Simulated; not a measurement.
A surface is cut from this relaxed crystal of Zr2Au:

```yaml
crystal:
  lattice:
    - [-1.65427, 1.65427, 5.84244]
    - [1.65427, -1.65427, 5.84244]
    - [1.65427, 1.65427, -5.84244]
  atoms:
    - { symbol: Zr, position: [0.33959, 0.33959, 0.00000] }
    - { symbol: Zr, position: [0.66041, 0.66041, 0.00000] }
    - { symbol: Au, position: [0.00000, 0.00000, 0.00000] }
```

Miller indices refer to the conventional cell of I4/mmm (No. 139), a = 3.309 Å, b = 3.309 Å, c = 11.685 Å, α = 90.00°, β = 90.00°, γ = 90.00°.

Consider the (001) slab of 6 planes, 9.8 Å thick with 15 Å of vacuum as cut; outer planes Au (top) and Zr (bottom), all atoms relaxed.

The calculation used DFT PBE, scalar-relativistic, plane waves, PAW. Settings: cutoff 420 eV, Γ-centred mesh 10×10×1 on the computed 6-atom cell, Gaussian smearing of 0.10 eV; no spin polarisation. The cell repeats along c with a dipole correction in the vacuum.

Q: Give the surface energy (mean of both faces).

A: 1.45 J/m².

Q: Predict the work function.

A: 4.57 eV (top), 3.65 eV (bottom).

Q: Estimate the dipole of the slab along +c, per cell.

A: -0.0557 e·Å.

Q: The top two planes lie 1.874 Å apart in the bulk. How does relaxation change this?

A: The spacing becomes 1.662 Å (-11.3 %).

Slabs this thin can still miss converged surface energies by a few hundredths of a J/m² and work functions by about a tenth of an eV.

Spin-orbit coupling is left out, which matters for the bands of heavy elements.

Worked out: the slab's 6 atoms lie 1.978 eV above the same atoms in the bulk. Shared over two faces of 10.95 Å² this is 90.3 meV/Å², and 1 eV/Å² is 16.02 J/m², which gives 1.45 J/m². The top two spacings change in opposite senses (-11.3 and +1.5 %). The faces differ by 0.92 eV because the slab carries a dipole: a dipole layer of p per area A shifts the vacuum level by e·p/(ε0·A) = 180.95 V·Å × 0.0557 e·Å / 10.95 Å² = 0.92 eV.

Wall time of the runs, where recorded: PBE single point (2 runs, 3 to 6 atoms), 6.2 to 19 s each; PBE relaxation (6 atoms), 86 s; PBE cell relaxation (3 atoms), 2.5 min. They ran on 2 threads of Arm Neoverse V1. Launch command: `dft run input.yaml --threads 2 --pin off --max-ram 5632MiB --backend cpu --events-out ev --progress --plain --runs-dir out`. This isn't a like-for-like benchmark. The hosts were shared, and the program was a development build.
